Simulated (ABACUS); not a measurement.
# K2Se under changes of volume

One of the cells (37.690 Å³/atom); the others are scaled copies at fixed shape and fractional positions:

```
CELL_PARAMETERS angstrom
0.00000 3.83800 3.83800
3.83800 0.00000 3.83800
3.83800 3.83800 0.00000
ATOMIC_POSITIONS crystal
Se 0.00000 0.00000 0.00000
K 0.75000 0.75000 0.75000
K 0.25000 0.25000 0.25000
```

* Program: ABACUS 3.10.1
* Functional: PBEsol
* Potentials or basis: PseudoDojo NC SR 0.4.1 PBEsol standard
* Cutoff: 1184 eV
* Density cutoff: 4735 eV
* Basis: plane waves
* k mesh: 6 × 6 × 6
* Occupations: fermi-dirac, width 0.05 eV
* Spin: no spin polarisation

| volume (Å³/atom) | energy over the lowest point (meV/atom) | pressure (GPa) | gap on the mesh (eV) |
| --- | --- | --- | --- |
| 35.428 | 2.58 | 0.7 | 2.19 |
| 36.182 | 0.38 | 0.3 | 2.14 |
| 36.936 | 0.00 | -0.1 | 2.10 |
| 37.690 | 1.25 | -0.4 | 2.06 |
| 38.444 | ? | ? | ? |
| 39.197 | 7.97 | -1.0 | 1.98 |
| 39.951 | 13.15 | -1.2 | 1.94 |

**Question.** What does the run at 38.444 Å³/atom give?

**Answer.** Energy over the lowest point 3.96 meV/atom; pressure -0.7 GPa; gap on the mesh 2.02 eV.

Worked out: A Birch-Murnaghan fit of order 3 (a polynomial in V^(-2/3)) to the other rows has its minimum at 36.72 Å³/atom with B0 = V·E''(V) = 17.4 GPa and B' = 4.4. It gives 3.96 meV/atom at 38.444 Å³/atom, against the run's 3.96, and -dE/dV = -0.7 GPa, against -0.7. A straight line through the other rows of the gap, of slope -2.05 eV per unit of ln V, gives 2.02 eV, against the run's 2.02.

Energies are extrapolated to zero smearing.

A mesh can miss the band edges. Spin-orbit coupling on Se is left out.

Timing: 7 timed runs behind this (PBEsol equation of state; inputs of 3 atoms) took 9.7 to 16 s of wall time each (median 14 s), on 4 MPI ranks of AMD EPYC 9R45 (Zen 5). Launch command: `OMP_NUM_THREADS=1 mpirun -np 4 abacus > log`. The hosts were shared, so the times are rough.
